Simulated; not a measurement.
Stress against strain in ZnS

```yaml
crystal:
  lattice:
    - [3.81100, 0.00000, 0.00000]
    - [-1.90550, 3.30042, 0.00000]
    - [0.00000, 0.00000, 6.23400]
  atoms:
    - { symbol: Zn, position: [0.33333, 0.66667, 0.00000] }
    - { symbol: Zn, position: [0.66667, 0.33333, 0.50000] }
    - { symbol: S, position: [0.33333, 0.66667, 0.38500] }
    - { symbol: S, position: [0.66667, 0.33333, 0.88500] }
```

Atoms are numbered in the order listed.

The cell is COD entry 9008878, as deposited and not checked against the literature; nothing was relaxed. It differs from other determinations.

Level of theory: DFT, PBEsol, all-electron LAPW, scalar-relativistic.

Sampling and basis: a Γ-centred 8×8×5 k mesh, Fermi–Dirac smearing of 0.03 eV, basis error target 1 meV/atom, no spin polarisation.

The strain is applied along the Cartesian axes of the cell as listed (the other components stay zero). Fractional coordinates are held (clamped ions).

σ is the change of stress from the unstrained cell, whose pressure is -1.28 GPa (positive in compression); in σ tension is positive, so slopes are stress–strain coefficients at that pressure.

Only quantities that a quadratic follows smoothly over the whole series are listed; rougher ones are left out.

```tsv
εzz	σzz (GPa)	σxx (GPa)
-0.0300	-4.86	-0.90
-0.0200	-3.06	-0.58
-0.0100	-1.45	-0.28
0.0000	0.00	0.00
0.0100	1.29	0.27
0.0300	3.48	0.77
```

Task: Fit the series and read off the stiffness at zero strain.

Result: Least-squares fits y = p0 + p1 x + p2 x² to the rows give σzz (GPa): p1 = 139, p2 = -760; σxx (GPa): p1 = 27.8, p2 = -74. So C33 = 139 GPa and C13 = 28 GPa, for these axes.

Task: One run, at εzz = 0.0200, is withheld. Predict its row.

Result: The fits give 2.47, 0.53; the run gave 2.45, 0.53.

Time and hardware: 7 timed runs behind this (inputs of 4 atoms) took 27 to 33 s of wall time each (median 29 s), on one thread of AMD EPYC 9R45 (Zen 5) or Intel Xeon 6975P-C (Granite Rapids). Launch command: `dft run input.yaml --threads 1 --pin off --max-ram 6144MiB --backend cpu --events-out ev --progress --plain --runs-dir out`. The hosts were shared with other jobs. The program was a development build.
